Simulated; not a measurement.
Crystal: SiO2.

```
CELL_PARAMETERS angstrom
4.91656 0.00000 0.00000
-2.45828 4.25786 0.00000
0.00000 0.00000 5.43163
ATOMIC_POSITIONS crystal
Si 0.46880 0.00000 0.66667
Si 0.53120 0.53120 0.00000
Si 0.00000 0.46880 0.33333
O 0.73144 0.14454 0.45218
O 0.85546 0.58690 0.11885
O 0.41310 0.26856 0.78551
O 0.26856 0.41310 0.21449
O 0.58690 0.85546 0.88115
O 0.14454 0.73144 0.54782
```

The cell comes from a database or a generator and needn't be the stable form of this composition.

- Program: an electronic-structure code
- Task: relaxation of cell and atoms
- Functional: BLYP
- Dispersion: D3(BJ)
- Potentials or basis: built-in PAW
- Cutoff: 420 eV (not typed: the program's choice for these potentials)
- k mesh: 6 × 6 × 5
- Occupations: fermi-dirac, width 0.05 eV
- Spin: no spin polarisation

At the start: volume 12.63 Å³/atom.

Question: Where does the relaxation end?

Answer: It ends after 9 steps and the volume is 12.36 Å³/atom (-2.2 %); space group P3_221 (No. 154, to 0.05 Å).

The path:
| step | energy change (eV) | largest force (eV/Å) | volume (Å³) |
| --- | --- | --- | --- |
| 1 | 0.0000 | 0.2872 | 113.71 |
| 2 | -0.0098 | 0.2085 | 114.20 |
| 3 | -0.0195 | 0.0679 | 114.60 |
| 4 | -0.0309 | 0.0403 | 113.79 |
| 5 | -0.0482 | 0.0073 | 111.79 |
| 6 | -0.0495 | 0.0009 | 111.55 |
| 7 | -0.0400 | 0.0008 | 111.55 |
| 8 | -0.0416 | 0.0007 | 111.24 |
| 9 | -0.0402 | 0.0006 | 111.24 |

Final structure:
```
Si O
1.0
     4.87987    0.00000    0.00000
    -2.43993    4.22609    0.00000
     0.00000    0.00000    5.39409
Si O
3 6
Direct
  0.46232 0.00000 0.66667
  0.53768 0.53768 0.00000
  0.00000 0.46232 0.33333
  0.72053 0.12946 0.44262
  0.87054 0.59107 0.10929
  0.40893 0.27947 0.77596
  0.27947 0.40893 0.22404
  0.59107 0.87054 0.89071
  0.12946 0.72053 0.55738
```

Caveat: the plane-wave basis is chosen anew once the cell has moved, so the energies of steps on either side of that aren't comparable; the pressure holds a Pulay correction of +0.8 GPa for the finite cutoff; the PAW data sets come from PBE, with cores solved anew for the run's functional, which leaves a small shift of forces and pressure.

The BLYP+D3(BJ) cell relaxation behind this (9 atoms in its input) took 26 s on 4 threads of Arm Neoverse V2, with a peak memory of 0.42 GiB. Launch command: `dft run input.yaml --threads 4 --pin off --max-ram 11264MiB --backend cpu --events-out ev --progress --plain --runs-dir out`. The host was shared, so the time is rough. The program was a development build.
